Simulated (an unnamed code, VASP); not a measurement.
**Cross-check of Sn32HO64 (interstitial H+ in rutile SnO2) between VASP and the unnamed code**

Aim: how closely do two programs agree when they are given the same cell, functional and k mesh? The cell is taken from a series of runs on this material, whose earlier steps may have relaxed, scaled, displaced or heated it; both programs get it as it stands.

Program: the unnamed code. Level of theory: plane waves, with VASP 6.6.1 beside it; r2SCAN. Results are calculated unless marked as measured.

## 1. The structure

The cell holds 97 atoms: 32 Sn, 64 O and 1 H. Its edges and angles: a = 11.472 Å, b = 11.472 Å, c = 13.463 Å, α = 54.1°, β = 54.1°, γ = 71.9°. It derives from SnO2 (SnO2 (P4_2/mnm)). Nearest the centre at fractional (0.278, 0.472, 0.699): H97 at 0.55 Å, O44 at 0.77 Å, O42 at 2.33 Å, O89 at 2.33 Å, O63 at 2.34 Å, Sn29 at 2.39 Å, Sn6 at 2.39 Å, Sn15 at 2.44 Å. The cell carries charge +1.

## 2. VASP: single point, r2SCAN

A single point takes one fixed geometry, so differences don't come from the geometry; what else differs is listed under the comparison.

Lines of VASP's logs that name or quote its potential files are left out.

Contents of INCAR:

```
SYSTEM = Sn32HO64
PREC = Accurate
ENCUT = 580
EDIFF = 1E-06
NELM = 120
ISMEAR = -1
SIGMA = 0.01
LREAL = Auto
ALGO = Normal
METAGGA = R2SCAN
LASPH = .TRUE.
NELECT = 832
NBANDS = 488
LORBIT = 11
LWAVE = .FALSE.
LCHARG = .FALSE.
ISIF = 2
ISYM = 0
GGA_COMPAT = .FALSE.
EFERMI = MIDGAP
LMIXTAU = .TRUE.
NCORE = 2
```

Contents of POSCAR:

```
Sn32HO64
1.0
    0.0000000000      9.5198975763      6.4015707011
    9.5198975763      0.0000000000      6.4015707011
    9.5198975763      9.5198975763      0.0000000000
Sn O H
32 64 1
Direct
    0.9984551601      0.9987386198      0.0012979006
    0.2515059142      0.2486752266      0.2505904673
    0.1249078016      0.1244847247      0.1249157234
    0.3752839560      0.3746548040      0.3745436980
[... 1 atom line left out ...]
    0.2516929275      0.2385709779      0.7549082172
[... 1 atom line left out ...]
    0.3784110848      0.3715344211      0.8787096100
    0.9997919761      0.4999929528      0.9990051729
    0.2499749147      0.7496393349      0.2487467640
[... 1 atom line left out ...]
    0.3754740040      0.8741769727      0.3747935008
    0.0003059116      0.4999859736      0.4984069183
    0.2499624716      0.7501423211      0.7488367025
    0.1138062948      0.6361620997      0.6212785786
[... 7 atom lines left out ...]
    0.6249448728      0.1250271587      0.6245624466
    0.8757874617      0.3744887268      0.8744863770
[... 1 atom line left out ...]
    0.7512337295      0.7515221859      0.2485235338
[... 2 atom lines left out ...]
    0.5114366203      0.4982656052      0.4952114025
[... 1 atom line left out ...]
    0.6254725613      0.6250649299      0.6243467063
[... 1 atom line left out ...]
    0.0006078095      0.9990188746      0.1529706301
[... 4 atom lines left out ...]
    0.2489729662      0.2497155527      0.0978714169
[... 3 atom lines left out ...]
    0.2529916346      0.2492112711      0.9013127526
    0.0302683024      0.2211826029      0.8753848396
    0.2749089057      0.4751899216      0.6419285215
[... 1 atom line left out ...]
    0.2485743351      0.2540489080      0.5976916923
    0.2206963885      0.0220208742      0.8773004436
    0.4702666850      0.2796897571      0.6232642329
    0.0039108130      0.4980745672      0.1504893228
    0.2514132275      0.7465425441      0.4033528755
[... 4 atom lines left out ...]
    0.2223137911      0.5276226232      0.3744344352
[... 1 atom line left out ...]
    0.0034050688      0.4986383325      0.6513064866
[... 1 atom line left out ...]
    0.0286802152      0.7212823293      0.8748987237
[... 1 atom line left out ...]
    0.9998513135      0.5033497391      0.8435855860
    0.2465205242      0.7501355800      0.5968538376
    0.2243626598      0.5255434592      0.8645044474
    0.4715237332      0.7773979132      0.6234175381
[... 7 atom lines left out ...]
    0.9725619240      0.2784225050      0.1223713500
[... 2 atom lines left out ...]
    0.5295821504      0.2203869591      0.8760659991
[... 1 atom line left out ...]
    0.4976709386      0.0014781138      0.8465586175
    0.7484352631      0.2522404993      0.5957989220
[... 3 atom lines left out ...]
    0.7509884510      0.7494344362      0.4025805077
    0.5287934271      0.7197001078      0.3768677146
[... 1 atom line left out ...]
    0.4958150792      0.5012764461      0.3504857723
[... 1 atom line left out ...]
    0.7279817701      0.5292717333      0.3701016680
[... 1 atom line left out ...]
    0.5007846135      0.4970624754      0.6535187961
[... 3 atom lines left out ...]
    0.5002099010      0.5009301199      0.8466506996
[... 2 atom lines left out ...]
    0.9662805473      0.7836731951      0.6230670858
    0.2649715957      0.4850786505      0.7373986566
```

Contents of KPOINTS:

```
Points of the shifted mesh
1
Reciprocal
 0.2500000000  0.2500000000  0.2500000000 1
```

Potentials, in the order of the species: Sn_d, O and H (PBE family, release 64).

On the command line:

```sh
mpirun -np 8 vasp_std
```

Numbers of over 12 decimals in the logs are rounded to 6 here.

The program printed:

```text
[banner, memory and clock lines left out]
running    8 mpi-ranks, on    1 nodes
[...]
|                                                                             |
|               ----> ADVICE to this user running VASP <----                  |
|                                                                             |
|     You enforced a specific xc type in the INCAR file but a different       |
|     [... a line on the potential file left out ...]
|     I HOPE YOU KNOW WHAT YOU ARE DOING!                                     |
|                                                                             |

 LDA part: xc-table for (None), standard interpolation
 POSCAR, INCAR and KPOINTS ok, starting setup
[...]
entering main loop
       N       E                     dE             d eps       ncg     rms          rms(c)
DAV:   1     0.195613760584E+05    0.19561E+05   -0.32928E+05   976   0.297E+03
DAV:   2     0.360564932220E+04   -0.15956E+05   -0.15316E+05   976   0.940E+02
DAV:   3    -0.952154267215E+03   -0.45578E+04   -0.42718E+04   992   0.378E+02
DAV:   4    -0.162532537757E+04   -0.67317E+03   -0.65659E+03  1128   0.149E+02
DAV:   5    -0.166172435456E+04   -0.36399E+02   -0.35865E+02  1176   0.340E+01BRMIX: very serious problems
 the old and the new charge density differ
 old charge density:   833.00000 new  832.00001
    0.621E+01
DAV:   6    -0.147216263037E+04    0.18956E+03   -0.24995E+02  1408   0.682E+01    0.278E+01
DAV:   7    -0.136763918691E+04    0.10452E+03   -0.54169E+01  1368   0.221E+01    0.134E+01
DAV:   8    -0.144684449682E+04   -0.79205E+02   -0.20241E+01  1312   0.153E+01    0.681E+00
DAV:   9    -0.135361966018E+04    0.93225E+02   -0.12671E+01  1240   0.841E+00    0.287E+00
[...]
DAV:  22    -0.136398135450E+04    0.28566E-05   -0.12567E-05   864   0.797E-03    0.694E-03
DAV:  23    -0.136398135966E+04   -0.51590E-05   -0.13499E-06   632   0.394E-03    0.496E-03
DAV:  24    -0.136398135874E+04    0.91945E-06   -0.32590E-06   776   0.495E-03
   1 F= -.13639814E+04 E0= -.13639814E+04  d E =0.000000E+00
```

Hardware: 8 MPI ranks of Intel Xeon Platinum 8488C (Sapphire Rapids), shared host.

Parts of OUTCAR (step 2):

```text
  FREE ENERGIE OF THE ION-ELECTRON SYSTEM (eV)
  ---------------------------------------------------
  free  energy   TOTEN  =     -1363.9813587427 eV

  energy  without entropy=    -1363.9813587427  energy(sigma->0) =    -1363.98135874
```

The run ends at a pressure of -0.68 GPa, with forces up to 3.8 eV/Å.

## 3. The unnamed code: single point, r2SCAN

The unnamed code runs on its default PAW (the set named soft_2) files.

The same cell, functional, mesh and smearing now go to the unnamed code.

Contents of input.yaml:

```yaml
crystal:
  lattice:
    - [0.0, 9.51989758, 6.4015707]
    - [9.51989758, 0.0, 6.4015707]
    - [9.51989758, 9.51989758, 0.0]
  atoms:
    - { symbol: Sn, position: [-0.00154484, -0.00126138, 0.001297901] }
    - { symbol: Sn, position: [0.251505914, 0.248675227, 0.250590467] }
    - { symbol: Sn, position: [0.124907802, 0.124484725, 0.124915723] }
    - { symbol: Sn, position: [0.375283956, 0.374654804, 0.374543698] }
[... 1 atom line left out ...]
    - { symbol: O, position: [0.250926655, 0.248529901, 0.404132357] }
[... 1 atom line left out ...]
    - { symbol: O, position: [0.279489631, 0.470473718, 0.125416076] }
    - { symbol: O, position: [-0.001122419, 0.0016269, 0.346651387] }
    - { symbol: O, position: [0.248972966, 0.249715553, 0.097871417] }
[... 1 atom line left out ...]
    - { symbol: O, position: [0.472833749, 0.27712045, 0.124104751] }
    - { symbol: Sn, position: [-0.001727932, 0.003926903, 0.498776286] }
    - { symbol: Sn, position: [0.251692928, 0.238570978, 0.754908217] }
    - { symbol: Sn, position: [0.12484575, 0.124782298, 0.625572765] }
[... 7 atom lines left out ...]
    - { symbol: O, position: [0.220696389, 0.022020874, 0.877300444] }
    - { symbol: O, position: [0.470266685, 0.279689757, 0.623264233] }
[... 1 atom line left out ...]
    - { symbol: Sn, position: [0.249974915, 0.749639335, 0.248746764] }
[... 2 atom lines left out ...]
    - { symbol: O, position: [0.003910813, 0.498074567, 0.150489323] }
[... 1 atom line left out ...]
    - { symbol: O, position: [0.028069154, 0.721897596, 0.376415134] }
[... 1 atom line left out ...]
    - { symbol: O, position: [0.000852651, 0.499997041, 0.345602991] }
[... 4 atom lines left out ...]
    - { symbol: Sn, position: [0.249962472, 0.750142321, 0.748836703] }
[... 3 atom lines left out ...]
    - { symbol: O, position: [0.251944887, 0.746136979, 0.902439093] }
    - { symbol: O, position: [0.028680215, 0.721282329, 0.874898724] }
    - { symbol: O, position: [0.278000188, 0.972172767, 0.625582756] }
[... 1 atom line left out ...]
    - { symbol: O, position: [0.246520524, 0.75013558, 0.596853838] }
    - { symbol: O, position: [0.22436266, 0.525543459, 0.864504447] }
    - { symbol: O, position: [0.471523733, 0.777397913, 0.623417538] }
    - { symbol: Sn, position: [0.500591867, -0.001452717, -3.41e-05] }
    - { symbol: Sn, position: [0.750194702, 0.249782033, 0.249411424] }
[... 4 atom lines left out ...]
    - { symbol: O, position: [0.527927214, 0.222027155, 0.375700369] }
[... 1 atom line left out ...]
    - { symbol: O, position: [0.49959219, -0.000219356, 0.34674366] }
[... 1 atom line left out ...]
    - { symbol: O, position: [0.721803641, 0.028148151, 0.374468851] }
[... 1 atom line left out ...]
    - { symbol: Sn, position: [0.500160476, -0.000234238, 0.499438366] }
    - { symbol: Sn, position: [0.751413579, 0.249358593, 0.749147863] }
    - { symbol: Sn, position: [0.624944873, 0.125027159, 0.624562447] }
    - { symbol: Sn, position: [0.875787462, 0.374488727, 0.874486377] }
[... 7 atom lines left out ...]
    - { symbol: O, position: [0.972825408, 0.278178208, 0.623665855] }
[... 2 atom lines left out ...]
    - { symbol: Sn, position: [0.625146819, 0.625102458, 0.125267481] }
[... 1 atom line left out ...]
    - { symbol: O, position: [0.501437248, 0.499087934, 0.153598279] }
    - { symbol: O, position: [0.750988451, 0.749434436, 0.402580508] }
[... 3 atom lines left out ...]
    - { symbol: O, position: [0.749623724, 0.750479568, 0.096845156] }
    - { symbol: O, position: [0.72798177, 0.529271733, 0.370101668] }
[... 1 atom line left out ...]
    - { symbol: Sn, position: [0.51143662, 0.498265605, 0.495211402] }
[... 1 atom line left out ...]
    - { symbol: Sn, position: [0.625472561, 0.62506493, 0.624346706] }
[... 1 atom line left out ...]
    - { symbol: O, position: [0.500784613, 0.497062475, 0.653518796] }
[... 3 atom lines left out ...]
    - { symbol: O, position: [0.500209901, 0.50093012, 0.8466507] }
[... 2 atom lines left out ...]
    - { symbol: O, position: [0.966280547, 0.783673195, 0.623067086] }
    - { symbol: H, position: [0.264971596, 0.48507865, 0.737398657] }
total_charge: 1
basis:
  ecutwfc: 500
  xc_grid: 2
hamiltonian:
  xc: r2scan
kpoints:
  mp_grid: { grid: [1, 1, 1], shift: [0.25, 0.25, 0.25] }
scf:
  occupations: { method: fermi_dirac, width: 0.01 }
  max_iter: 120
output:
  forces: true
checkpoint:
  read: "../relax.run"
```

On the command line:

```sh
dft run input.yaml --threads 4 --pin off --max-ram 7536MiB --backend cpu --events-out ev --progress --plain --runs-dir out
```

The program printed:

```text
Warning: checkpoint.read: the run can stay near the saved state's solution: 5 site(s) moved relative to the saved geometry (max |Δs| = 2.138e-2 fractional); the SCF starts from the saved state under `checkpoint.density_extrapolation: transplant`, in force with no word given; its orbitals are not used off its sites. A run without `checkpoint.read` takes nothing of the state. A lower free energy from it at the same positions (and U, V and field ramp, if any) shows a solution that this start missed, and an equal or higher one rules none out (checkpoint.read, Limitations, in the input reference)
Engine: dft, aarch64-unknown-linux-gnu
Pseudopotentials: kind: paw
Pseudopotential: Sn, paw, valence charge 14, recommended cutoff 500 eV (meta_gga), Sn.paw
Pseudopotential: O, paw, valence charge 6, recommended cutoff 500 eV (meta_gga), O.paw
Pseudopotential: H, paw, valence charge 1, recommended cutoff 500 eV (meta_gga), H.paw
Functional definition: r2SCAN
  parameter k0 = 0.174
  parameter k1 = 0.065
  parameter a1 = 4.9479
  exchange = r2scan_x(k0 = k0, k1 = k1, a1 = a1)
  correlation = r2scan_c
Crystal: 97 atoms, lattice volume = 1160.329 Å³
Basis set: ecut = 500 eV, 29483 PW (Γ), exchange–correlation on 180×180×200 points (8 copies of the dense FFT grid, shifted against one another)
Bands: 513, of which v1, the nominal top of the filled ones, is band 416 counted from 1 (415 counted from 0)
Symmetry: 1 space group operations
Space group: P1 (ITA 1), of the structure as read, at distance tolerance 1.1e-4 Å
k-points: 1
Non-local potential: Sn, projectors of the file, l = 0: 2, l = 1: 2, l = 2: 2, l = 3: 2
Non-local potential: O, projectors of the file, l = 0: 2, l = 1: 2, l = 2: 1
Non-local potential: H, projectors of the file, l = 0: 2, l = 1: 1
PAW form: soft (Blöchl's): semilocal exchange-correlation on the pseudo side does not see the compensation charge
PAW frozen core: Sn, regenerated for the run's functional (the file was generated under x = pbe(κ = 0.804, μ = 0.219515), c = pbe(β = 0.066725))
PAW frozen core: O, regenerated for the run's functional (the file was generated under x = pbe(κ = 0.804, μ = 0.219515), c = pbe(β = 0.066725))
PAW one-centre angular grid: Sn, 590 points (default); XC on 249 of its mesh's 2787 points in the sphere
PAW one-centre angular grid: O, 302 points (default); XC on 160 Gauss nodes
PAW one-centre angular grid: H, 302 points (default); XC on 160 Gauss nodes
Initial density: read from a saved state, or passed on in memory by an earlier SCF of this step, an earlier step, the calling program or the single point that the run made first, carried with its atoms to this geometry
Initial wavefunctions: pseudopotential atomic-orbital guess
Functional: x = r2scan, c = r2scan; τ floored in thin density (d = 2e-4 eV/Å³)
iter 1 solved again at ethr=2.48e-5 eV; its pass at ethr=3.10e-3 eV (dr2=2.07e-1 eV) is discarded
SCF iter   1: F=—  HF=-229664.327662 eV  |F-HF|=—  |Δ(HF+E_count)|=         —  Δρ=5.03e-3  dr2=2.05e-1  dr2_τ=8.44e-2  ethr=2.48e-5  ⟨swp⟩=6.0  Hψ=3007  notcnv=0
preconditioner: auto → Resta (q_TF=auto, 2.581 Å⁻¹)  ε∞=3.3  [insulator: Δε(μ)=2.281 eV  Ē_g=20.770 eV  σ=0.010 eV  W_gap=1.00  n_scr=352 (ndim 8)  ℏωp=31.4 eV  f_vac=0.030  D(μ)=0.00/eV (n_scr^D=0)  ε∞_Penn≈3.3]
SCF iter   2: F=—  HF=-229664.342363 eV  |F-HF|=—  |Δ(HF+E_count)|=   1.47e-2  Δρ=2.33e-3  dr2=3.20e-2  dr2_τ=6.08e-3  ethr=2.46e-5  ⟨swp⟩=6.0  Hψ=954  notcnv=0
SCF iter   3: F=—  HF=-229664.346253 eV  |F-HF|=—  |Δ(HF+E_count)|=   3.89e-3  Δρ=1.11e-3  dr2=7.85e-3  dr2_τ=7.08e-4  ethr=3.85e-6  ⟨swp⟩=5.0  Hψ=872  notcnv=0  defer=1
SCF iter   4: F=—  HF=-229664.348215 eV  |F-HF|=—  |Δ(HF+E_count)|=   1.96e-3  Δρ=1.84e-4  dr2=3.02e-4  dr2_τ=3.74e-5  ethr=9.43e-7  ⟨swp⟩=4.0  Hψ=1028  notcnv=0
SCF iter   5: F=—  HF=-229664.348279 eV  |F-HF|=—  |Δ(HF+E_count)|=   6.42e-5  Δρ=1.02e-4  dr2=9.80e-5  dr2_τ=1.56e-5  ethr=3.63e-8  ⟨swp⟩=2.0  Hψ=769  notcnv=0
SCF iter   6: F=—  HF=-229664.350114 eV  |F-HF|=—  |Δ(HF+E_count)|=   1.83e-3  Δρ=2.41e-5  dr2=4.38e-6  dr2_τ=4.90e-7  ethr=1.18e-8  ⟨swp⟩=2.0  Hψ=769  notcnv=0
SCF iter   7: F=—  HF=-229664.350115 eV  |F-HF|=—  |Δ(HF+E_count)|=   1.61e-6  Δρ=1.08e-5  dr2=9.88e-7  dr2_τ=1.59e-7  ethr=5.27e-10  ⟨swp⟩=2.0  Hψ=929  notcnv=0
SCF iter   8: F=-229664.350115 eV  HF=-229664.350115 eV  |F-HF|=1.29e-8  |Δ(HF+E_count)|=   6.93e-8  Δρ=2.71e-6  dr2=6.60e-8  dr2_τ=1.14e-8  ethr=1.20e-11  ⟨swp⟩=3.0  Hψ=1861  notcnv=0
SCF 1 converged in 8 iterations: F = -229664.350115 eV  dr2 = 6.60e-8
  greatest PAW one-centre occupation: 0.996 electrons in one spin orbital (limit 2), on the Sn atom at site 12 (counted from 0), in its partial waves of l = 2
SCF converged after 8 iterations
Free energy (F): -229664.350115 eV
Harris-Foulkes:  -229664.350115 eV  (|F-HF|=1.29e-8)
Internal energy: -229664.350115 eV  (E = F + TS)
E sigma→0 (E₀):  -229664.350115 eV
Fermi energy:    9.973404 eV
--- Per-component energies (eV) ---
  E_band       = -2625.711410
  E_kinetic    = 17370.040007
  E_local      = -46115.775597  (includes V_loc(G=0)·N_el)
  E_nonlocal   = 2104.446435
  E_hartree    = 24014.148955
  E_xc         = -16571.221755
  E_vxc        = -9960.447641  (∫ρ·V_xc dr)
  E_paw        = -143781.010920  (= ΣΔE_a)
  E_vpaw       = -14680.836356  (= ΣTr[D̂ρ^β])
  E_aug_tail   = 0.062651  (compensation charges beyond the density's cutoff)
  E_vtau       = 628.504354  (kinetic-family band-sum trace: ∫τ·v_τ [+ j·A + Jᵃ·Aᵃ] dr)
  E_ewald      = -66706.525908
  E_core_change = 21.486017  (= ΣΔE_core)
  E_smearing   = -0.000000  (= −TS)
  E_closure    = -0.000000  (closes the sum)
  E_deformation_potential = 17.643970  (in the stress; not in F)
  Σ components = -229664.350115   (vs F -229664.350115, Δ=0.00e0)
--- Forces (eV/Å), atoms counted from 1 ---
  atom   1  Sn     0.02692827    -0.02714397     0.03682464
  atom   2  Sn     0.02742210     0.06443643    -0.01812437
  atom   3  Sn    -0.04387256     0.01886164    -0.05909650
  atom   4  Sn     0.08732129     0.05271723    -0.00041092
  atom   5  O      0.00925319     0.00722789     0.00523150
  atom   6  O     -0.02828696    -0.02641390    -0.00217766
  atom   7  O     -0.00252411    -0.01277597     0.01506992
  atom   8  O     -0.01089258    -0.03765992     0.00000795
  atom   9  O      0.00303382    -0.00709696     0.01450894
  atom  10  O      0.01461641    -0.05178239     0.05868024
  atom  11  O      0.00983345    -0.01456612     0.01018108
  atom  12  O      0.00417703    -0.01982977     0.00031845
  atom  13  Sn    -0.01041389     0.00902194    -0.01732629
  atom  14  Sn     0.24940633    -0.25684821     0.43315826
  atom  15  Sn     0.04328272     0.01354755     0.05748718
  atom  16  Sn    -0.32598731     0.56250744     0.00096289
  atom  17  O     -0.00127952     0.01079392    -0.01223299
  atom  18  O      0.13771598     0.12419763    -0.00077051
  atom  19  O      0.00557684     0.01226116    -0.07585183
  atom  20  O      2.88126782     2.45079429    -0.00201736
  atom  21  O     -0.02165867    -0.00050714    -0.02475693
  atom  22  O     -0.10077863    -0.04975562    -0.06211352
  atom  23  O     -0.01870997     0.02647412    -0.02787664
  atom  24  O     -0.12208115     0.14138210     0.00014938
[...]
atom  90  O     -0.00130961     0.01086117     0.01133120
  atom  91  O     -0.00237630    -0.01229160    -0.01459393
  atom  92  O     -0.00164288     0.00057877    -0.00038016
  atom  93  O      0.01488940    -0.05098266    -0.05940034
  atom  94  O      0.00373837    -0.00639508    -0.01362490
  atom  95  O      0.01004836    -0.01519760    -0.00961197
  atom  96  O      0.02196594    -0.01073928    -0.00028852
  atom  97  H     -2.48062169    -2.61316653     0.00160090
  max |Σ_I F_I| component: 1.23e-2 eV/Å
```

It took 89 s on 4 threads of Arm Neoverse V1, shared host; peak memory 4.1 GiB.

## 4. Differences

Known differences besides the potentials themselves: VASP keeps PBE cores, the unnamed code makes them for the functional; the cutoff is 500 eV in the unnamed code and 580 eV in VASP (PREC = Accurate, projectors in real space). Total energies have different zeros and are not compared.

Both answers:

```csv
quantity,unnamed code,VASP,difference
gap on the k mesh (eV),2.280,2.303,-0.023
```

Forces on 9 of the 97 atoms, those with the largest forces and the largest differences (eV/Å; atoms numbered as in POSCAR):

| atom | unnamed code x, y, z | VASP x, y, z |
| --- | --- | --- |
| Sn6 | 0.249, -0.257, 0.433 | 0.250, -0.272, 0.462 |
| Sn8 | -0.326, 0.563, 0.001 | -0.332, 0.563, 0.001 |
| Sn15 | -0.389, 0.458, 0.001 | -0.399, 0.468, -0.002 |
| Sn29 | 0.249, -0.257, -0.433 | 0.259, -0.274, -0.454 |
| O44 | 2.881, 2.451, -0.002 | 2.867, 2.434, -0.003 |
| O47 | -0.019, 0.026, -0.028 | -0.048, 0.054, -0.045 |
| O63 | -0.796, -0.254, 0.000 | -0.829, -0.249, 0.002 |
| O87 | -0.018, 0.026, 0.027 | -0.048, 0.052, 0.043 |
| H97 | -2.481, -2.613, 0.002 | -2.437, -2.581, 0.002 |

The forces differ by 15 meV/Å r.m.s., which is 4.6 % of the r.m.s. force of 0.321 eV/Å (both taken over all components). A gap on the mesh is an upper bound, since the band edges may lie between its points. The cell carries a charge of +1 e against a uniform background, so its pressure also hangs on how the neutralising background is counted, and in a defect's cell a gap may be the spacing between its levels.

## 5. Summary of results

- r.m.s. force difference (single point, r2SCAN): 4.6 % of the r.m.s. force

What this shows: The r.m.s. force difference is 4.6 % of the r.m.s. force (single point, r2SCAN), beyond the 3 % picked in this series as the mark of a large difference. What causes the difference of the single point, r2SCAN pair stays open here. How closely two codes agree says nothing of how well the functional describes the real material.

[Lines on the potential files, build, host, timing and source positions are cut from VASP's logs without a mark.]

[Logs are printed without paths, hosts, clocks, repeated set-up lines and the standing remarks that a program may print on its own settings, such as how far it seeks lower states.]

[Hosts, paths, dates, database ids (printed as entryN), source tags and the programs' standing remarks are cut or masked in the printed files.]

[VASP runs that did not converge can be left out without a line of their own.]
